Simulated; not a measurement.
**TaSb2: the cell at several levels of theory**

One table from this session's results is given with a row withheld; the runs are named, their logs left out.

Code: an electronic-structure code. PAW datasets, plane waves, zero pressure. Computed at 0 K without zero-point motion; spin polarisation is off.

## The structure to begin with

Space group C2/m (No. 12), monoclinic; a = 10.275 Å, b = 3.698 Å, c = 8.358 Å, β = 120.5° in the conventional setting, 22.80 Å³ an atom. Ta has 8 Sb at 2.86–2.99 Å and 1 Ta at 3.11 Å; Sb has 3 Sb at 2.79–3.06 Å and 3 Ta at 2.86–2.91 Å; Sb has 5 Ta at 2.92–2.99 Å and 3 Sb at 3.30–3.31 Å.

Structure file:

```cif
data_structure
_symmetry_space_group_name_H-M 'C2/m'
_symmetry_Int_Tables_number 12
_cell_length_a 10.2753
_cell_length_b 3.6978
_cell_length_c 8.3580
_cell_angle_alpha 90.000
_cell_angle_beta 120.529
_cell_angle_gamma 90.000
_cell_volume 273.54
loop_
_atom_site_label
_atom_site_type_symbol
_atom_site_symmetry_multiplicity
_atom_site_Wyckoff_symbol
_atom_site_fract_x
_atom_site_fract_y
_atom_site_fract_z
_atom_site_occupancy
Ta1 Ta 4 i 0.34886 0.50000 0.81101 1
Sb1 Sb 4 i 0.14828 0.00000 0.53530 1
Sb2 Sb 4 i 0.90462 0.50000 0.11031 1
```

Set-up of the first run:

File input.yaml:

```yaml
crystal:
  lattice:
    - [5.1376696421, -1.848878578, 0.0]
    - [5.1376696421, 1.848878578, 0.0]
    - [-4.2456934306, 0.0, 7.1993285779]
  atoms:
    - { symbol: Ta, position: [0.84885688, 0.84885688, 0.81100998] }
    - { symbol: Ta, position: [0.15114312, 0.15114312, 0.18899002] }
    - { symbol: Sb, position: [0.14828423, 0.14828423, 0.53529996] }
    - { symbol: Sb, position: [0.85171578, 0.85171578, 0.46470004] }
    - { symbol: Sb, position: [0.40461722, 0.40461722, 0.11031141] }
    - { symbol: Sb, position: [0.59538278, 0.59538278, 0.88968859] }
kpoints:
  mp_grid: { grid: [6, 6, 4] }
hamiltonian:
  xc: pbe
scf:
  occupations: { method: fermi_dirac, width: 0.02 }
relax:
  f_tol: 0.005
  cell: {}
```

Launch:

```bash
$ dft run input.yaml --threads 8 --pin off --max-ram 20275MiB --backend cpu --events-out ev --progress --plain --runs-dir out
```

Among the steps run: PBE: cell and atoms; r2SCAN: cell and atoms; Relaxing with PBEsol; Relaxation with LDA.

One of the session's tables, all rows but one given; the rest of the session is left out.

| level | a (Å) | b (Å) | c (Å) | volume (Å³/atom) |
| --- | --- | --- | --- | --- |
| PBE | 10.352 | 3.695 | 8.385 | 23.017 |
| r2SCAN | ? | ? | ? | ? |
| PBEsol | 10.228 | 3.637 | 8.283 | 22.120 |
| LDA | 10.154 | 3.614 | 8.225 | 21.678 |

**Question.** Estimate the row for r2SCAN.

As computed: a (Å): 10.273; b (Å): 3.691; c (Å): 8.357; volume (Å³/atom): 22.748. In the column «a (Å)» it lies between PBEsol (10.228) and PBE (10.352).

Wall time of the runs with 6 atoms in the input: PBEsol relaxation, 40 s; LDA relaxation, 42 s; PBE relaxation, 64 s; r2SCAN relaxation, 2.5 min. They ran on 8 threads of AMD EPYC (Zen 3). Each time covers all that its run computed. The hosts were shared with other jobs. The program was a development build.
